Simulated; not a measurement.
# DyN: how the settings move a single-point run

Question: which choices in the input matter for DyN?

Program: an electronic-structure code. Level of theory: reference: DFT, r2SCAN, PAW with the program's default frozen-core files, scalar-relativistic. These are calculated values, not measurements.

### Step 1. The starting structure

Symmetry: Fm-3m, No. 225, cubic system. The conventional cell has a = 4.905 Å, b = 4.905 Å, c = 4.905 Å, α = 90.00°, β = 90.00°, γ = 90.00°. Dy (site symmetry m-3m) has 6 N at 2.45 Å as nearest neighbours. N (site symmetry m-3m) has 6 Dy at 2.45 Å as nearest neighbours.

Coordinates:

```xyz
4
Lattice="0.0000 -2.4525 2.4525 0.0000 2.4525 2.4525 -4.9050 0.0000 0.0000" Properties=species:S:1:pos:R:3 pbc="T T T"
Dy    0.0000    0.0000    0.0000
Dy   -2.4525    0.0000    2.4525
N    -2.4525    0.0000    0.0000
N     0.0000    0.0000    2.4525
```

### Step 2. The reference run

File input.yaml:

```yaml
crystal:
  lattice:
    - [0.0, -2.4525, 2.4525]
    - [0.0, 2.4525, 2.4525]
    - [-4.905, 0.0, 0.0]
  atoms:
    - { symbol: Dy, position: [0.0, 0.0, 0.0] }
    - { symbol: Dy, position: [0.5, 0.5, 0.5] }
    - { symbol: "N", position: [0.0, 0.0, 0.5] }
    - { symbol: "N", position: [0.5, 0.5, 0.0] }
kpoints:
  mp_grid: { grid: [9, 9, 6] }
scf:
  occupations: { method: fermi_dirac, width: 0.1 }
hamiltonian:
  xc: r2scan
  pseudopotentials: { kind: paw }
output:
  forces: true
  stress: true
  eigenvalues: true
  write_density: true
  write_potential: true
  elf: true
  volumetric_format: npy
```

Launch:

```bash
dft run input.yaml --threads 2 --pin off --max-ram 6144MiB --backend cpu --events-out ev --progress --plain --runs-dir out
```

The main lines of its log:

```text
[...]
Basis set: ecut = 500 eV, 1465 PW (Γ), exchange–correlation on 108×108×144 points (64 copies of the dense FFT grid, shifted against one another)
[...]
k-points: 60 of 486
[...]
SCF iter   1: F=—  HF=-22000.011236 eV  |F-HF|=—  |Δ(HF+E_count)|=         —  Δρ=5.52e-2  dr2=8.01e-1  dr2_τ=2.19e-1  ethr=3.10e-3  ⟨swp⟩=4.8  Hψ=7222  notcnv=0  defer=2
preconditioner: auto → Kerker (q_TF=auto, 2.654 Å⁻¹)  [metal: Δε(μ)=0.002 eV  Ē_g=10.276 eV  σ=0.100 eV  W_gap=0.00  n_scr=20 (ndim 8)  ℏωp=32.8 eV  f_vac=0.000  D(μ)=44.50/eV (n_scr^D=1610)]
SCF iter   2: F=—  HF=-22000.261067 eV  |F-HF|=—  |Δ(HF+E_count)|=   2.50e-1  Δρ=3.30e-2  dr2=3.81e-1  dr2_τ=1.34e-2  ethr=1.60e-3  ⟨swp⟩=2.4  Hψ=3690  notcnv=0  defer=29
[...]
k-points: 100 of 486
[...]
SCF iter  18: F=-22003.349105 eV  HF=-22003.349105 eV  |F-HF|=4.10e-8  |Δ(HF+E_count)|=   2.15e-6  Δρ=1.67e-5  dr2=2.57e-8  dr2_τ=2.04e-9  ethr=1.79e-10  ⟨swp⟩=13.0  Hψ=30007  notcnv=0
SCF iter  19: F=-22003.349105 eV  HF=-22003.349105 eV  |F-HF|=1.41e-8  |Δ(HF+E_count)|=   5.46e-8  Δρ=5.80e-6  dr2=1.14e-8  dr2_τ=1.48e-10  ethr=5.14e-11  ⟨swp⟩=7.9  Hψ=26248  notcnv=0
[...]
SCF converged after 19 iterations
Free energy (F): -22003.349105 eV
[...]
E sigma→0 (E₀):  -22003.117225 eV
[...]
Fermi energy:    14.856506 eV
[...]
  P = ⅓ Tr σ = -3.2984 GPa (-32.984 kbar)
[...]
```

It took 97 s on 2 threads of Arm Neoverse V2, shared host; peak memory 0.55 GiB.

### Step 3. Changing settings: mp_grid.grid [14, 14, 9]

input.yaml, as its differences from that of step 2:

```diff
@@ -11,3 +11,3 @@
 kpoints:
-  mp_grid: { grid: [9, 9, 6] }
+  mp_grid: { grid: [14, 14, 9] }
 scf:
@@ -21,5 +21 @@
   eigenvalues: true
-  write_density: true
-  write_potential: true
-  elf: true
-  volumetric_format: npy
```

Launch:

```bash
dft run input.yaml --threads 2 --pin off --max-ram 6144MiB --backend cpu --events-out ev --progress --plain --runs-dir out
```

What it wrote:

```text
band count auto-derived: 35 (N_el = 50.0; filled up to band 25; 30 by the electrons, moments and atoms)
Engine: dft
Pseudopotentials: kind: paw
Pseudopotential: Dy, paw, valence charge 20, recommended cutoff 500 eV (meta_gga)
Pseudopotential: N, paw, valence charge 5, recommended cutoff 500 eV (meta_gga)
Functional definition: r2SCAN
  parameter k0 = 0.174
  parameter k1 = 0.065
  parameter a1 = 4.9479
  exchange = r2scan_x(k0 = k0, k1 = k1, a1 = a1)
  correlation = r2scan_c
Crystal: 4 atoms, lattice volume = 59.005 Å³
Basis set: ecut = 500 eV, 1465 PW (Γ), exchange–correlation on 108×108×144 points (64 copies of the dense FFT grid, shifted against one another)
Bands: 35, of which v1, the nominal top of the filled ones, is band 25 counted from 1 (24 counted from 0)
Symmetry: 32 space group operations
Space group: Fm-3m (ITA 225), of the structure as read, at distance tolerance 3.9e-5 Å
k-points: 180 of 1764
Non-local potential: Dy, projectors of the file, l = 0: 3, l = 1: 2, l = 2: 2, l = 3: 3
Non-local potential: N, projectors of the file, l = 0: 2, l = 1: 2, l = 2: 1
PAW form: soft (Blöchl's): semilocal exchange-correlation on the pseudo side does not see the compensation charge
PAW frozen core: Dy, regenerated for the run's functional (the file was generated under x = pbe(κ = 0.804, μ = 0.2195149727645171), c = pbe(β = 0.06672455060314922))
PAW frozen core: N, regenerated for the run's functional (the file was generated under x = pbe(κ = 0.804, μ = 0.2195149727645171), c = pbe(β = 0.06672455060314922))
PAW one-centre angular grid: Dy, 2702 points (default); XC on 160 Gauss nodes
PAW one-centre angular grid: N, 302 points (default); XC on 160 Gauss nodes
Initial density: superposition of atomic densities (chi_scale 0.1, normalization cell, long waves kept (reshape's long-wave potential 0.00 eV rms))
Initial wavefunctions: pseudopotential atomic-orbital guess
Functional: x = r2scan, c = r2scan; τ floored in thin density (d = 2e-4 eV/Å³)
SCF iter   1: F=—  HF=-22000.011240 eV  |F-HF|=—  |Δ(HF+E_count)|=         —  Δρ=5.52e-2  dr2=8.01e-1  dr2_τ=2.19e-1  ethr=3.10e-3  ⟨swp⟩=4.8  Hψ=21607  notcnv=0  defer=7
preconditioner: auto → Kerker (q_TF=auto, 2.654 Å⁻¹)  [metal: Δε(μ)=0.002 eV  Ē_g=10.274 eV  σ=0.100 eV  W_gap=0.01  n_scr=20 (ndim 8)  ℏωp=32.8 eV  f_vac=0.000  D(μ)=44.50/eV (n_scr^D=1610)]
SCF iter   2: F=—  HF=-22000.261000 eV  |F-HF|=—  |Δ(HF+E_count)|=   2.50e-1  Δρ=3.30e-2  dr2=3.81e-1  dr2_τ=1.34e-2  ethr=1.60e-3  ⟨swp⟩=2.4  Hψ=11096  notcnv=0  defer=89
SCF iter   3: F=—  HF=-22000.690747 eV  |F-HF|=—  |Δ(HF+E_count)|=   4.30e-1  Δρ=2.18e-2  dr2=1.85e-1  dr2_τ=7.02e-3  ethr=7.61e-4  ⟨swp⟩=3.4  Hψ=12137  notcnv=0  defer=89
SCF iter   4: F=—  HF=-22000.376570 eV  |F-HF|=—  |Δ(HF+E_count)|=   3.14e-1  Δρ=5.47e-3  dr2=9.13e-3  dr2_τ=1.15e-3  ethr=3.69e-4  ⟨swp⟩=3.1  Hψ=14062  notcnv=0  defer=81
SCF iter   5: F=—  HF=-22000.381724 eV  |F-HF|=—  |Δ(HF+E_count)|=         —  Δρ=3.95e-2  dr2=2.24e-1  dr2_τ=2.26e-2  ethr=1.83e-5  ⟨swp⟩=2.3  Hψ=10150  notcnv=0  defer=81
Mixer restart at iter 5: flushing history
SCF iter   6: F=—  HF=-22002.451584 eV  |F-HF|=—  |Δ(HF+E_count)|=    2.07e0  Δρ=1.12e-2  dr2=1.72e-2  dr2_τ=6.49e-3  ethr=1.83e-5  ⟨swp⟩=3.5  Hψ=16854  notcnv=0  defer=82
SCF iter   7: F=—  HF=-22002.781850 eV  |F-HF|=—  |Δ(HF+E_count)|=   3.30e-1  Δρ=1.43e-2  dr2=1.20e-1  dr2_τ=5.71e-3  ethr=1.83e-5  ⟨swp⟩=2.2  Hψ=13990  notcnv=0  defer=99
SCF iter   8: F=—  HF=-22002.658463 eV  |F-HF|=—  |Δ(HF+E_count)|=   1.23e-1  Δρ=4.32e-3  dr2=1.19e-2  dr2_τ=2.62e-4  ethr=1.83e-5  ⟨swp⟩=2.9  Hψ=13243  notcnv=0  defer=83
SCF iter   9: F=—  HF=-22002.638067 eV  |F-HF|=—  |Δ(HF+E_count)|=   2.04e-2  Δρ=2.92e-3  dr2=4.23e-3  dr2_τ=2.82e-4  ethr=1.83e-5  ⟨swp⟩=2.0  Hψ=12051  notcnv=0  defer=91
SCF iter  10: F=—  HF=-22002.632652 eV  |F-HF|=—  |Δ(HF+E_count)|=   5.41e-3  Δρ=7.25e-4  dr2=1.80e-4  dr2_τ=1.05e-5  ethr=8.45e-6  ⟨swp⟩=2.0  Hψ=11899  notcnv=0  defer=91
SCF iter  11: F=—  HF=-22002.632676 eV  |F-HF|=—  |Δ(HF+E_count)|=         —  Δρ=1.68e-4  dr2=1.49e-5  dr2_τ=1.18e-6  ethr=3.61e-7  ⟨swp⟩=2.0  Hψ=11695  notcnv=0  defer=91
Mixer restart at iter 11: flushing history
SCF iter  12: F=—  HF=-22002.632693 eV  |F-HF|=—  |Δ(HF+E_count)|=   1.68e-5  Δρ=1.64e-4  dr2=8.17e-6  dr2_τ=4.22e-7  ethr=2.98e-8  ⟨swp⟩=2.0  Hψ=11574  notcnv=0  defer=91
SCF iter  13: F=—  HF=-22002.632683 eV  |F-HF|=—  |Δ(HF+E_count)|=   9.88e-6  Δρ=5.29e-5  dr2=2.00e-6  dr2_τ=1.98e-7  ethr=1.63e-8  ⟨swp⟩=2.0  Hψ=11692  notcnv=0  defer=91
SCF iter  14: F=—  HF=-22002.632683 eV  |F-HF|=—  |Δ(HF+E_count)|=   1.07e-7  Δρ=3.47e-5  dr2=6.99e-7  dr2_τ=7.93e-8  ethr=4.01e-9  ⟨swp⟩=2.0  Hψ=10552  notcnv=0  defer=91
SCF iter  15: F=—  HF=-22002.632683 eV  |F-HF|=—  |Δ(HF+E_count)|=   1.28e-7  Δρ=1.45e-5  dr2=1.29e-7  dr2_τ=1.18e-9  ethr=1.40e-9  ⟨swp⟩=2.6  Hψ=12038  notcnv=0  defer=91
SCF iter  16: F=-22002.632683 eV  HF=-22002.632683 eV  |F-HF|=3.99e-8  |Δ(HF+E_count)|=   1.31e-7  Δρ=9.22e-6  dr2=3.89e-8  dr2_τ=2.50e-10  ethr=2.00e-10  ⟨swp⟩=7.6  Hψ=31365  notcnv=0
SCF 1 converged in 16 iterations: F = -22002.632683 eV  dr2 = 3.89e-8
Symmetry: 8 space group operations
k-points: 320 of 1764
SCF iter   1: F=-22000.181957 eV  HF=-22000.011293 eV  |F-HF|=1.71e-1  |Δ(HF+E_count)|=         —  Δρ=5.52e-2  dr2=8.01e-1  dr2_τ=2.19e-1  ethr=3.10e-3  ⟨swp⟩=4.7  Hψ=38246  notcnv=0  defer=11
SCF iter   2: F=-22000.264618 eV  HF=-22000.261026 eV  |F-HF|=3.59e-3  |Δ(HF+E_count)|=   2.50e-1  Δρ=3.30e-2  dr2=3.81e-1  dr2_τ=1.34e-2  ethr=1.60e-3  ⟨swp⟩=2.3  Hψ=19704  notcnv=0  defer=168
SCF iter   3: F=-22000.056355 eV  HF=-22000.691434 eV  |F-HF|=6.35e-1  |Δ(HF+E_count)|=   4.30e-1  Δρ=2.18e-2  dr2=1.85e-1  dr2_τ=7.05e-3  ethr=7.61e-4  ⟨swp⟩=3.4  Hψ=21571  notcnv=0  defer=168
SCF iter   4: F=-22000.323988 eV  HF=-22000.376598 eV  |F-HF|=5.26e-2  |Δ(HF+E_count)|=   3.15e-1  Δρ=5.46e-3  dr2=9.12e-3  dr2_τ=1.14e-3  ethr=3.70e-4  ⟨swp⟩=3.1  Hψ=25088  notcnv=0  defer=155
SCF iter   5: F=-22003.164513 eV  HF=-22000.381710 eV  |F-HF|=2.78e0  |Δ(HF+E_count)|=         —  Δρ=3.84e-2  dr2=2.50e-1  dr2_τ=2.64e-2  ethr=1.82e-5  ⟨swp⟩=2.3  Hψ=18266  notcnv=0  defer=155
Mixer restart at iter 5: flushing history
iteration 5: the lowest order of the open f orbitals that was found in this iteration's bands is taken; the next order that was found lies 37 meV over it there
SCF iter   6: F=-22003.310744 eV  HF=-22003.117427 eV  |F-HF|=1.93e-1  |Δ(HF+E_count)|=    2.74e0  Δρ=1.07e-2  dr2=1.77e-2  dr2_τ=9.15e-3  ethr=1.82e-5  ⟨swp⟩=3.3  Hψ=30833  notcnv=0  defer=160
SCF iter   7: F=-22003.168887 eV  HF=-22003.547132 eV  |F-HF|=3.78e-1  |Δ(HF+E_count)|=   4.30e-1  Δρ=1.68e-2  dr2=1.64e-1  dr2_τ=8.03e-3  ethr=1.82e-5  ⟨swp⟩=2.9  Hψ=25744  notcnv=0  defer=177
SCF iter   8: F=-22003.341002 eV  HF=-22003.377918 eV  |F-HF|=3.69e-2  |Δ(HF+E_count)|=   1.69e-1  Δρ=4.68e-3  dr2=1.43e-2  dr2_τ=3.11e-4  ethr=1.82e-5  ⟨swp⟩=3.6  Hψ=27147  notcnv=0  defer=173
SCF iter   9: F=-22003.345095 eV  HF=-22003.355021 eV  |F-HF|=9.93e-3  |Δ(HF+E_count)|=   2.29e-2  Δρ=3.13e-3  dr2=4.92e-3  dr2_τ=3.41e-4  ethr=1.82e-5  ⟨swp⟩=2.0  Hψ=21609  notcnv=0  defer=161
SCF iter  10: F=-22003.348846 eV  HF=-22003.349544 eV  |F-HF|=6.98e-4  |Δ(HF+E_count)|=   5.48e-3  Δρ=8.91e-4  dr2=3.13e-4  dr2_τ=1.23e-5  ethr=9.84e-6  ⟨swp⟩=2.0  Hψ=21315  notcnv=0  defer=162
SCF iter  11: F=-22003.349239 eV  HF=-22003.349250 eV  |F-HF|=1.08e-5  |Δ(HF+E_count)|=         —  Δρ=1.69e-4  dr2=1.66e-5  dr2_τ=1.14e-6  ethr=6.25e-7  ⟨swp⟩=2.1  Hψ=20848  notcnv=0  defer=161
Mixer restart at iter 11: flushing history
SCF iter  12: F=-22003.349240 eV  HF=-22003.349255 eV  |F-HF|=1.50e-5  |Δ(HF+E_count)|=   5.03e-6  Δρ=1.46e-4  dr2=6.28e-6  dr2_τ=5.80e-7  ethr=3.31e-8  ⟨swp⟩=2.0  Hψ=20795  notcnv=0  defer=162
SCF iter  13: F=-22003.349247 eV  HF=-22003.349251 eV  |F-HF|=3.68e-6  |Δ(HF+E_count)|=   4.42e-6  Δρ=6.65e-5  dr2=3.39e-6  dr2_τ=1.30e-7  ethr=1.26e-8  ⟨swp⟩=2.0  Hψ=20812  notcnv=0  defer=161
SCF iter  14: F=-22003.349249 eV  HF=-22003.349250 eV  |F-HF|=6.78e-7  |Δ(HF+E_count)|=   7.89e-7  Δρ=3.99e-5  dr2=9.08e-7  dr2_τ=1.08e-7  ethr=6.77e-9  ⟨swp⟩=2.0  Hψ=18219  notcnv=0  defer=161
SCF iter  15: F=-22003.349250 eV  HF=-22003.349250 eV  |F-HF|=3.08e-7  |Δ(HF+E_count)|=   4.94e-8  Δρ=1.14e-5  dr2=9.04e-8  dr2_τ=1.90e-9  ethr=1.82e-9  ⟨swp⟩=2.0  Hψ=18445  notcnv=0  defer=162
SCF iter  16: F=-22003.349262 eV  HF=-22003.349234 eV  |F-HF|=2.84e-5  |Δ(HF+E_count)|=         —  Δρ=3.92e-4  dr2=1.14e-5  dr2_τ=1.95e-6  ethr=1.81e-10  ⟨swp⟩=4.1  Hψ=32791  notcnv=0  defer=162
Mixer restart at iter 16: flushing history
SCF iter  17: F=-22003.349264 eV  HF=-22003.349262 eV  |F-HF|=2.11e-6  |Δ(HF+E_count)|=   2.86e-5  Δρ=1.11e-4  dr2=9.12e-7  dr2_τ=1.21e-7  ethr=1.81e-10  ⟨swp⟩=3.0  Hψ=28860  notcnv=0  defer=162
SCF iter  18: F=-22003.349265 eV  HF=-22003.349265 eV  |F-HF|=4.14e-8  |Δ(HF+E_count)|=   2.28e-6  Δρ=1.70e-5  dr2=2.69e-8  dr2_τ=2.08e-9  ethr=1.81e-10  ⟨swp⟩=8.6  Hψ=56573  notcnv=0
SCF iter  19: F=-22003.349265 eV  HF=-22003.349265 eV  |F-HF|=1.74e-8  |Δ(HF+E_count)|=   5.64e-8  Δρ=6.24e-6  dr2=1.37e-8  dr2_τ=1.71e-10  ethr=5.37e-11  ⟨swp⟩=3.0  Hψ=43849  notcnv=0
SCF 2 converged in 19 iterations: F = -22003.349265 eV  dr2 = 1.37e-8
SCF converged after 19 iterations
Free energy (F): -22003.349265 eV
Harris-Foulkes:  -22003.349265 eV  (|F-HF|=1.74e-8)
Internal energy: -22002.885549 eV  (E = F + TS)
E sigma→0 (E₀):  -22003.117407 eV
Entropy (-TS):   -0.463716 eV (-115.929 meV/atom)
Fermi energy:    14.855427 eV
--- Per-component energies (eV) ---
  E_band       = 182.463515
  E_kinetic    = 1012.710921
  E_local      = -6230.865566  (includes V_loc(G=0)·N_el)
  E_nonlocal   = 1606.646146
  E_hartree    = 2539.202143
  E_xc         = -481.475734
  E_vxc        = -650.047977  (∫ρ·V_xc dr)
  E_paw        = -14089.768803  (= ΣΔE_a)
  E_vpaw       = -671.903831  (= ΣTr[D̂ρ^β])
  E_aug_tail   = 0.000037  (compensation charges beyond the density's cutoff)
  E_vtau       = 37.508725  (kinetic-family band-sum trace: ∫τ·v_τ [+ j·A + Jᵃ·Aᵃ] dr)
  E_ewald      = -6360.248425
  E_core_change = 0.913732  (= ΣΔE_core)
  E_smearing   = -0.463716  (= −TS)
  E_closure    = 0.000000  (closes the sum)
  Σ components = -22003.349265   (vs F -22003.349265, Δ=0.00e0)
--- Forces (eV/Å), atoms counted from 1 ---
  atom   1  Dy     0.00000000     0.00000000    -0.00000000
  atom   2  Dy     0.00000000     0.00000000    -0.00000000
  atom   3  N      0.00000000     0.00000000    -0.00000000
  atom   4  N      0.00000000    -0.00000000     0.00000000
  max |Σ_I F_I| component: 2.92e-29 eV/Å
--- Stress (GPa, compression-positive) ---
       -3.444904       0.000000       0.000000
        0.000000      -3.237521      -0.701480
        0.000000      -0.701480      -3.237521
  P = ⅓ Tr σ = -3.3066 GPa (-33.066 kbar)
--- Band table (eV; the first three rows and the last of 320) ---
  k-point 0: bands = ["-31.7205", "-31.6007", "-7.7100", "-7.1726", "-7.1232", "-6.8125", "-6.7900", "-6.7663", "0.5155", "0.9183", "12.5678", "12.5805", "12.6859", "12.7408", "12.8775", "13.0467", "13.1823", "13.2236", "13.2528", "13.8668", "13.9111", "13.9615", "14.3175", "14.4668", "15.0155", "15.0787", "15.1123", "15.5999", "15.7612", "15.9020", "15.9620", "18.2783", "18.2905", "18.2972", "18.9497"]
  k-point 1: bands = ["-31.7169", "-31.6043", "-7.6957", "-7.1627", "-7.1127", "-6.8348", "-6.8234", "-6.7773", "0.5958", "0.9677", "12.5661", "12.5713", "12.6134", "12.7486", "12.8715", "12.8811", "13.1783", "13.2100", "13.2541", "13.8334", "13.8346", "13.8885", "14.3028", "14.4400", "14.9719", "15.0796", "15.2222", "15.5971", "15.6795", "15.6909", "15.9047", "18.1485", "18.5106", "18.5271", "19.1676"]
  k-point 2: bands = ["-31.7065", "-31.6147", "-7.6508", "-7.1357", "-7.0822", "-6.9537", "-6.8546", "-6.8088", "0.8045", "1.0939", "12.3224", "12.4176", "12.5624", "12.5770", "12.7715", "12.8894", "13.1694", "13.2011", "13.2548", "13.5552", "13.7573", "13.8283", "14.2723", "14.3831", "14.9442", "15.0843", "15.3691", "15.3936", "15.5915", "15.6017", "15.7921", "17.7750", "19.1179", "19.1305", "19.5256"]
  k-point 319: bands = ["-31.6003", "-31.6003", "-7.4900", "-7.4900", "-7.3809", "-7.3809", "-7.2483", "-7.2483", "1.4528", "1.4528", "11.8396", "11.8396", "12.7338", "12.7338", "12.8151", "12.8151", "13.1394", "13.1394", "13.2833", "13.2833", "13.3830", "13.3830", "13.4736", "13.4736", "14.9832", "14.9832", "15.0196", "15.0196", "15.0477", "15.0477", "18.6727", "18.6727", "19.8695", "19.8695", "22.9100"]
```

Wall time 4.8 min (2 threads of Arm Neoverse V2, shared host); peak memory 0.85 GiB.

Changing the k-point mesh hardly moves the energy: 0.0 meV/atom. Its first SCF ended 0.717 eV higher; the search for a lower state found the one reported.

### Step 4. Comparison

```
                        run     ending  energy change  pressure (GPa)  gap (eV)  force (eV/Å)  cycles     time
                  reference  converged              0            -3.3      0.00          0.00      35     97 s
1: mp_grid.grid [14, 14, 9]  converged   0.0 meV/atom            -3.3      0.00          0.00      35  4.8 min
```

Times don't compare one to one where runs were asked for different outputs or read a saved state (see the inputs); cycles may leave out searches for a lower state.

Residual by cycle in the longest SCF loop of each run; runs are numbered as in the table. The quantity is the density residual dr2, in eV.

```
cycle  reference    run 1
    1      0.801    0.801
    3      0.185    0.185
    4    0.00916  0.00912
    6     0.0177   0.0177
    8     0.0142   0.0143
    9    0.00492  0.00492
   11     1.6e-5   1.7e-5
   12     6.2e-6   6.3e-6
   14     8.9e-7   9.1e-7
   16     1.1e-5   1.1e-5
   17     8.6e-7   9.1e-7
   19     1.1e-8   1.4e-8
```

**Reading.** Changing the k-point mesh leaves the energy as it was (0.0 meV/atom). Its first SCF ended 0.717 eV higher; the search for a lower state found the one reported. The reference has no spin polarisation; with Dy present, a magnetic state may lie lower.
